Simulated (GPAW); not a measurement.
Runs of GPAW 26.7.0 on SiTe2. The structure is trigonal, space group P-3m1 (No. 164). The conventional cell has a = 3.800 Å, b = 3.800 Å, c = 7.079 Å, α = 90.00°, β = 90.00°, γ = 120.00°. Te (site symmetry 3m) is surrounded by 3 Si at 2.72 Å. Si (site symmetry -3m) is surrounded by 6 Te at 2.72 Å. The cell comes from a database or a generator and needn't be the stable form of this composition.

| level | gap on the mesh (eV) | pressure (GPa) | relaxed volume (Å³/atom) | largest force (eV/Å) |
| --- | --- | --- | --- | --- |
| PBEsol+D3(BJ) | none | 0.0 | 24.58 | 0.02 |
| PBEsol+D3(BJ)+ATM | none | 0.0 | (a) | 0.01 |
| PBEsol+D4 | none | -0.1 | 25.11 | 0.02 |
| PBEsol | none | 0.0 | 27.51 | 0.02 |
| PBEsol+D3 | none | -0.1 | (b) | 0.01 |

Alike in all rows: task relaxation of cell and atoms; potentials or basis PAW data sets generated in the run's folder for this functional, pw; no spin polarisation; cell relaxed; k mesh 7 × 7 × 4; cutoff (eV) 600; smearing fermi-dirac 0.05 eV.

Problem. Estimate the missing entries.

Solution. (a) 24.71; (b) 25.73.

Caveats: the real-space grid changes only in steps as the cell moves; the volume moved by over 15 % at a fixed basis, so the end points are rough (some runs); this functional lacks dispersion, which binds the layers, so the pressure and a relaxed spacing across them are unreliable (some runs).

A k mesh can miss the band edges, and the runs leave out spin-orbit coupling on Te.

A gap of «none» marks a metal or a gap under the smearing width.

Timing: 5 timed runs behind this (inputs of 3 atoms) took 4.4 to 7.4 min of wall time each (median 4.8 min), on one thread of Arm Neoverse V1. Of these: PBEsol cell relaxation, 4.4 min; PBEsol+D3 cell relaxation, 4.7 min; PBEsol+D3(BJ) cell relaxation, 4.8 min; PBEsol+D4 cell relaxation, 7.4 min. The times give a sense of scale, and aren't a controlled comparison. The hosts were shared with other jobs.
